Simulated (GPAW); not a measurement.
## SrMn2P2 in GPAW: the effect of Hubbard term

The system is SrMn2P2.

```xyz
5
Lattice="3.8517 0.0000 0.0000 -1.9259 3.3357 0.0000 0.0000 0.0000 7.1257" Properties=species:S:1:pos:R:3 pbc="T T T"
Sr    0.0000    0.0000    0.0000
Mn    0.0000    2.2238    4.3626
Mn    1.9259    1.1119    2.7632
P     0.0000    2.2238    2.0954
P     1.9259    1.1119    5.0304
```

The cell is a database's computed one.

Alike in all runs:

- Program: GPAW 26.7.0
- Task: single point
- Functional: PBE
- Potentials or basis: GPAW PAW data sets (gpaw-data 1.2.1)
- Cutoff: 600 eV
- Basis: pw
- k mesh: 6 × 6 × 3
- Occupations: fermi-dirac, width 0.05 eV
- Spin: collinear spin, ferromagnetic start
- Starting moments: [0.0, 4.0, 4.0, 0.0, 0.0] μB
- Maxiter: 150

```csv
Hubbard term,pressure (GPa),moment (μB),largest force (eV/Å)
none,0.1,4.09,0.02
Mn d U = 2 eV,8.7,6.12,1.21
Mn d U = 4 eV,23.9,8.79,3.34
Mn d U = 5 eV,?,?,?
Mn d U = 6 eV,29.6,9.39,4.05
```

**Question.** What does the run with Hubbard term Mn d U = 5 eV give?

**Answer.** Pressure 27.2 GPa; moment 9.16 μB; largest force 3.73 eV/Å.

Worked out: A parabola through the other rows of the pressure, of slope 4.46 GPa per eV there, gives 26.1 GPa, against the run's 27.2. A parabola through the other rows of the moment, of slope 0.571 μB per eV there, gives 9.04 μB, against the run's 9.16. A parabola through the other rows of the largest force, of slope 0.591 eV/Å per eV there, gives 3.61 eV/Å, against the run's 3.73.

Caveats: only a ferromagnetic start was run, and an antiferromagnetic order may lie lower in energy; the U is typed as a test and isn't derived for this compound (some runs); forces of over 1 eV/Å show positions far from the minimum, so gaps and moduli don't describe the material at rest (some runs); the pressure on the cell as given is tens of GPa (some runs).

Wall times with 5 atoms in the input: PBE+U single point (4 runs), 99 s to 2.3 min each; PBE single point, 1.8 min. They ran on one thread of Arm Neoverse V2. The times give a sense of scale, and aren't a controlled comparison. The hosts were shared, so the times are rough.
